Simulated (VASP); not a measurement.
# NbRu (P4/mmm) in VASP: notebook, part 2 of 2

VASP 6.6.1. Earlier steps stand in the parts before.

## 3. Single point, PBE

The input, INCAR:

```
ADDGRID = False
ALGO = Normal
EDIFF = 1E-6
ENCUT = 650
GGA = PE
ISIF = 2
ISMEAR = -1
LASPH = True
LCHARG = False
LREAL = False
LWAVE = False
NELM = 100
PREC = Accurate
SIGMA = 0.2
```

The input, KPOINTS:

```
k-points
0
Gamma
  9 9 8
```

The input, POSCAR:

```
NbRu
1.0
    3.0000000000      0.0000000000      0.0000000000
    0.0000000000      3.0000000000      0.0000000000
    0.0000000000      0.0000000000      3.3800000000
Ru Nb
1 1
Direct
    0.5000000000      0.5000000000      0.5000000000
    0.0000000000      0.0000000000      0.0000000000
```

Potentials or basis: VASP PAW PBE potentials, release 64 (Ru, Nb_pv).

Command:

```bash
$ cat potpaw_PBE.64/Ru/POTCAR potpaw_PBE.64/Nb_pv/POTCAR > POTCAR
$ mpirun -np 1 vasp_std > vasp.out
```

OUTCAR:

```text
EDIFF = 1E-6
   ENCUT = 650
   GGA = PE
   ISIF = 2
   ISMEAR = -1
   LASPH = True
   LREAL = False
   NELM = 100
   PREC = Accurate

 Found     75 irreducible k-points:

 Following reciprocal coordinates:
            Coordinates               Weight
  0.000000  0.000000  0.000000      1.000000
  0.111111  0.000000  0.000000      4.000000
  0.222222  0.000000  0.000000      4.000000
  0.333333  0.000000  0.000000      4.000000
  0.444444  0.000000  0.000000      4.000000
[... 173 lines left out ...]
------------------------ aborting loop because EDIFF is reached ----------------------------------------

  FORCE on cell =-STRESS in cart. coord.  units (eV):
  Direction    XX          YY          ZZ          XY          YZ          ZX
  --------------------------------------------------------------------------------------
  -------------------------------------------------------------------------------------
  Total        3.0512561      3.0512561      2.8011749      0.0000000      0.0000000      0.0000000
  in kB      160.7052372    160.7052372    147.5338261      0.0000000      0.0000000      0.0000000
  external PRESSURE =     156.3147668 kB  Pullay stress =       0.0000000 kB

 VOLUME and BASIS-vectors are now :
 -----------------------------------------------------------------------------
  energy-cutoff  :      650.00
  volume of cell :       30.42
      direct lattice vectors                 reciprocal lattice vectors
     3.000000000  0.000000000  0.000000000     0.333333333  0.000000000  0.000000000
     0.000000000  3.000000000  0.000000000     0.000000000  0.333333333  0.000000000
     0.000000000  0.000000000  3.380000000     0.000000000  0.000000000  0.295857988

 POSITION                                       TOTAL-FORCE (eV/Angst)
 -----------------------------------------------------------------------------------
      1.50000      1.50000      1.69000         0.000000      0.000000      0.000000
      0.00000      0.00000      0.00000         0.000000      0.000000      0.000000
 -----------------------------------------------------------------------------------
    total drift:                                0.000000      0.000000      0.000000

  FREE ENERGIE OF THE ION-ELECTRON SYSTEM (eV)
  ---------------------------------------------------
  free  energy   TOTEN  =       -19.7236371728 eV

  energy  without entropy=      -19.4564480943  energy(sigma->0) =      -19.59004263
```

OSZICAR:

```text
N       E                     dE             d eps       ncg     rms          rms(c)
DAV:   1     0.170773121087E+03    0.17077E+03   -0.10680E+04  1958   0.173E+03
DAV:   2    -0.964876793285E+01   -0.18042E+03   -0.17516E+03  2095   0.524E+02
DAV:   3    -0.204949139370E+02   -0.10846E+02   -0.10155E+02  2890   0.952E+01
DAV:   4    -0.208720142295E+02   -0.37710E+00   -0.36976E+00  2468   0.164E+01
DAV:   5    -0.208868117109E+02   -0.14797E-01   -0.14671E-01  2754   0.265E+00    0.228E+01
DAV:   6    -0.199664022573E+02    0.92041E+00   -0.16143E+00  3488   0.172E+01    0.981E+00
DAV:   7    -0.198871061426E+02    0.79296E-01   -0.16813E+00  2035   0.118E+01    0.331E+00
DAV:   8    -0.197272617498E+02    0.15984E+00   -0.52265E-01  2914   0.850E+00    0.554E-01
DAV:   9    -0.197241164424E+02    0.31453E-02   -0.28055E-02  2536   0.136E+00    0.182E-01
DAV:  10    -0.197236882355E+02    0.42821E-03   -0.19974E-03  3386   0.630E-01    0.117E-01
DAV:  11    -0.197236866374E+02    0.15981E-05   -0.70577E-05  2796   0.917E-02    0.445E-02
DAV:  12    -0.197236380975E+02    0.48540E-04   -0.66031E-05  3477   0.790E-02    0.374E-03
DAV:  13    -0.197236371728E+02    0.92476E-06   -0.13375E-06  1425   0.108E-02
   1 F= -.19723637E+02 E0= -.19590043E+02  d E =-.267189E+00
```

The run converged, but some of its settings lie outside the range that counts as converged, so its numbers aren't taken as properties of the crystal.

Results:

```
Free energy            : -19.7236 eV
Pressure               : 15.6 GPa
Band gap on the k mesh : none (metal or under the smearing width)
```

## 4. Single point, PBE

INCAR is that of step 3.

KPOINTS is that of step 3.

The input, POSCAR:

```
NbRu
1.0
    3.0000000000      0.0000000000      0.0000000000
    0.0000000000      3.0000000000      0.0000000000
    0.0000000000      0.0000000000      3.3800000000
Ru Nb
1 1
Direct
    0.4786630000      0.5121910000      0.5317540000
    0.0009070000     -0.0153960000     -0.0158450000
```

Command:

```bash
$ cat potpaw_PBE.64/Ru/POTCAR potpaw_PBE.64/Nb_pv/POTCAR > POTCAR
$ mpirun -np 1 vasp_std > vasp.out
```

The run converged, but some of its settings lie outside the range that counts as converged, so its numbers aren't taken as properties of the crystal.

What came out:

```
Free energy            : -19.6107 eV
Pressure               : 18.8 GPa
Largest force          : 1.253 eV/Å
Band gap on the k mesh : none (metal or under the smearing width)
```

## 5. Single point, PBE

Changes to INCAR since step 4:

```diff
@@ -3,3 +3,3 @@
 EDIFF = 1E-6
-ENCUT = 650
+ENCUT = 460
 GGA = PE
```

The input, KPOINTS:

```
k-points
0
Gamma
  11 11 10
```

The input, POSCAR:

```
NbRu
1.0
    3.0000000000      0.0000000000      0.0000000000
    0.0000000000      3.0000000000      0.0000000000
    0.0000000000      0.0000000000      3.3800000000
Ru Nb
1 1
Direct
    0.5000000000      0.5000000000      0.5000000000
    0.0000000000      0.0000000000      0.0000000000
```

Potentials or basis: VASP PAW PBE potentials, release 64 (Ru, Nb_pv).

Command:

```bash
$ cat potpaw_PBE.64/Ru/POTCAR potpaw_PBE.64/Nb_pv/POTCAR > POTCAR
$ mpirun -np 1 vasp_std > vasp.out
```

OUTCAR:

```text
EDIFF = 1E-6
   ENCUT = 460
   GGA = PE
   ISIF = 2
   ISMEAR = -1
   LASPH = True
   LREAL = False
   NELM = 100
   PREC = Accurate

 Found    126 irreducible k-points:

 Following reciprocal coordinates:
            Coordinates               Weight
  0.000000  0.000000  0.000000      1.000000
  0.090909  0.000000  0.000000      4.000000
  0.181818  0.000000  0.000000      4.000000
  0.272727  0.000000  0.000000      4.000000
  0.363636  0.000000  0.000000      4.000000
  0.454545  0.000000  0.000000      4.000000
   k-points           NKPTS =    126   k-points in BZ     NKDIM =    126   number of bands    NBANDS=     13
   number of dos      NEDOS =    301   number of ions     NIONS =      2
   total plane-waves  NPLWV =  13824
   dimension x,y,z NGX =    24 NGY =   24 NGZ =   24
   dimension x,y,z NGXF=    48 NGYF=   48 NGZF=   48
   ions per type =               1   1
   NGX,Y,Z   is equivalent  to a cutoff of  13.30, 13.30, 11.80 a.u.
   NGXF,Y,Z  is equivalent  to a cutoff of  26.60, 26.60, 23.61 a.u.
 SYSTEM =  unknown system
   PREC   = accura    normal or accurate (medium, high low for compatibility)
   ISTART =      0    job   : 0-new  1-cont  2-samecut
   ICHARG =      2    charge: 1-file 2-atom 10-const
   ISPIN  =      1    spin polarized calculation?
   LNONCOLLINEAR =      F non collinear calculations
   LSORBIT =      F    spin-orbit coupling
[... 70 lines left out ...]
     10       9.4974      0.38868
     11      10.9663      0.00031
     12      13.0738      0.00000
     13      13.2652      0.00000
[... 66 lines left out ...]
  band No.  band energies     occupation
      1     -22.4712      2.00000
      2     -22.0179      2.00000
      3     -21.7930      2.00000
      4       5.1017      2.00000
      5       5.4727      2.00000
      6       5.6801      2.00000
      7       6.7408      1.99999
      8       7.2513      1.99989
      9       7.4266      1.99974
     10       8.1276      1.99125
     11       8.3874      1.96828
     12       9.5584      0.30200
     13      11.2570      0.00007

 [... further k-points ...]

------------------------ aborting loop because EDIFF is reached ----------------------------------------

  FORCE on cell =-STRESS in cart. coord.  units (eV):
  Direction    XX          YY          ZZ          XY          YZ          ZX
  --------------------------------------------------------------------------------------
  -------------------------------------------------------------------------------------
  Total        3.0084727      3.0084727      2.8253079      0.0000000      0.0000000      0.0000000
  in kB      158.4518993    158.4518993    148.8048752      0.0000000      0.0000000      0.0000000
  external PRESSURE =     155.2362246 kB  Pullay stress =       0.0000000 kB

 VOLUME and BASIS-vectors are now :
 -----------------------------------------------------------------------------
  energy-cutoff  :      460.00
  volume of cell :       30.42
      direct lattice vectors                 reciprocal lattice vectors
     3.000000000  0.000000000  0.000000000     0.333333333  0.000000000  0.000000000
     0.000000000  3.000000000  0.000000000     0.000000000  0.333333333  0.000000000
     0.000000000  0.000000000  3.380000000     0.000000000  0.000000000  0.295857988

 POSITION                                       TOTAL-FORCE (eV/Angst)
 -----------------------------------------------------------------------------------
      1.50000      1.50000      1.69000         0.000000      0.000000      0.000000
      0.00000      0.00000      0.00000         0.000000      0.000000      0.000000
 -----------------------------------------------------------------------------------
    total drift:                                0.000000      0.000000     -0.000000

  FREE ENERGIE OF THE ION-ELECTRON SYSTEM (eV)
  ---------------------------------------------------
  free  energy   TOTEN  =       -19.7227819918 eV

  energy  without entropy=      -19.4550579059  energy(sigma->0) =      -19.58891995
```

stdout:

```text
POSCAR found type information on POSCAR RuNb
 POSCAR found :  2 types and       2 ions
 scaLAPACK will be used
 LDA part: xc-table for (Slater+PW92), standard interpolation
 POSCAR, INCAR and KPOINTS ok, starting setup
 FFT: planning ... GRIDC
 FFT: planning ... GRID_SOFT
 FFT: planning ... GRID
 WAVECAR not read
 entering main loop
 -----------------------------------------------------------------------------
|                                                                             |
|                                                                             |
|     Your highest band is occupied at some k-points! Unless you are          |
|     performing a calculation for an insulator or semiconductor, without     |
|     unoccupied bands, you have included TOO FEW BANDS!! Please increase     |
|     the parameter NBANDS in file INCAR to ensure that the highest band      |
|     is unoccupied at all k-points. It is always recommended to include      |
|     a few unoccupied bands to accelerate the convergence of                 |
|     molecular-dynamics runs (even for insulators or semiconductors),        |
|     since the presence of unoccupied bands improves wavefunction            |
|     prediction and helps to suppress 'band-crossings'.                      |
|                                                                             |
 -----------------------------------------------------------------------------
```

The run converged, but some of its settings lie outside the range that counts as converged, so its numbers aren't taken as properties of the crystal.

Results:

- Free energy: -19.7228 eV
- Pressure: 15.5 GPa
- Band gap on the k mesh: none (metal or under the smearing width)
